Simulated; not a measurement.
**SiS2 with Br replacing S: field gradients at two levels of theory**

Cell: a supercell of SiS2 (space group P2_1/c) built from a Materials Project structure (computed, not necessarily an observed phase), with the ions relaxed around the defect (PBE).

```
Si Br S
1.0
    -1.42981    7.94686    5.70307
     4.99417    0.00000    5.70307
     6.42398    7.94686    0.00000
Si Br S
8 1 15
Cartesian
  6.2597 10.7026 3.5597
  4.8849 10.8533 9.2119
  4.4207 6.9037 5.0248
  9.3635 14.8089 10.7989
  5.1191 5.0352 2.1956
  3.5308 5.0928 7.8450
  0.5876 1.0761 0.6148
  5.5879 9.0129 6.3876
  0.8037 4.8639 2.9160
  5.6924 12.7608 8.6331
  9.9942 8.7868 5.6228
  3.5930 8.7928 5.6228
  4.3111 3.1261 2.7726
  9.3023 11.1058 8.4861
  6.4186 7.1257 5.7721
  -0.0422 7.0962 5.7978
  7.3215 9.0756 2.7713
  5.9083 9.1054 8.5027
  3.3718 13.0528 5.7671
  3.4424 5.1029 5.7384
  4.1004 6.7886 2.9069
  2.6949 6.8501 8.6321
  6.5877 10.7871 5.6496
  6.6060 2.8186 5.6439
```

Atoms are numbered from 1 in the order listed; like atoms form one site, named after its first atom.

First run. The numbers come from a DFT calculation (PBE, plane waves and PAW, scalar-relativistic, 420 eV cutoff, Γ-centred 3×3×3 k-points, Fermi–Dirac smearing 0.01 eV, cell charge +1).

```
site  atom  V_zz (10²¹ V/m²)     η
 Si1     1              6.43  0.08
 Si4     4              1.39  0.83
 Si6     6              5.92  0.22
 Si7     7              1.33  0.73
  Br     9             -39.5  0.11
 S16    16            -13.32  0.61
 S17    17            -13.33  0.79
 S18    18            -14.15  0.70
 S19    19            -14.29  0.68
 S20    20            -13.97  0.77
 S21    21            -13.89  0.73
 S22    22            -14.04  0.76
 S23    23            -15.29  0.66
 S24    24            -14.23  0.69
```

Second run. The same atoms and settings, except that the functional is r2SCAN and the cutoff is 500 eV.

Q: What does the second run give?

A: 

```json
{"site": "Si1", "atom": "1", "V_zz": "6.61", "η": "0.08", "change of V_zz": "+0.18"}
{"site": "Si4", "atom": "4", "V_zz": "1.39", "η": "0.89", "change of V_zz": "0.00"}
{"site": "Si6", "atom": "6", "V_zz": "6.12", "η": "0.22", "change of V_zz": "+0.20"}
{"site": "Si7", "atom": "7", "V_zz": "1.33", "η": "0.79", "change of V_zz": "0.00"}
{"site": "Br", "atom": "9", "V_zz": "-39.5", "η": "0.12", "change of V_zz": "-0.04"}
{"site": "S16", "atom": "16", "V_zz": "-13.24", "η": "0.60", "change of V_zz": "+0.08"}
{"site": "S17", "atom": "17", "V_zz": "-13.17", "η": "0.81", "change of V_zz": "+0.16"}
{"site": "S18", "atom": "18", "V_zz": "-13.95", "η": "0.71", "change of V_zz": "+0.20"}
{"site": "S19", "atom": "19", "V_zz": "-14.07", "η": "0.69", "change of V_zz": "+0.22"}
{"site": "S20", "atom": "20", "V_zz": "-13.78", "η": "0.78", "change of V_zz": "+0.19"}
{"site": "S21", "atom": "21", "V_zz": "-13.73", "η": "0.74", "change of V_zz": "+0.16"}
{"site": "S22", "atom": "22", "V_zz": "-13.86", "η": "0.77", "change of V_zz": "+0.18"}
{"site": "S23", "atom": "23", "V_zz": "-15.08", "η": "0.66", "change of V_zz": "+0.21"}
{"site": "S24", "atom": "24", "V_zz": "-14.01", "η": "0.70", "change of V_zz": "+0.22"}
```

The largest change of V_zz is on S19, from -14.29 to -14.07. In per cent, |V_zz| changes by 0 to +3 on Si, 0 on Br, -2 to -1 on S (all sites that start above 0.5). The table leaves out 10 of the 24 sites, with |V_zz| up to 15.29; their tensors move by 0.17 at most along any direction. The statements above cover all sites.

The defect repeats with the cell of 24 atoms, so it feels its images: sites between two images don't show the values beside a lone defect, and zeros or small values of η there can come from the images' arrangement. S and Si carry a gradient in the pure host already, so the values there aren't the defect's effect alone. A uniform background compensates the cell's charge.

Of two timed runs behind this (inputs of 24 atoms), the shorter took 2.6 min of wall time and the longer 4.3 min, on one thread of Intel Xeon Platinum 8488C (Sapphire Rapids). Launch command: `dft run input.yaml --threads 1 --pin off --max-ram 3072MiB --backend cpu --events-out ev --progress --plain --runs-dir out`. The machines were shared with other jobs. The program was a development build.
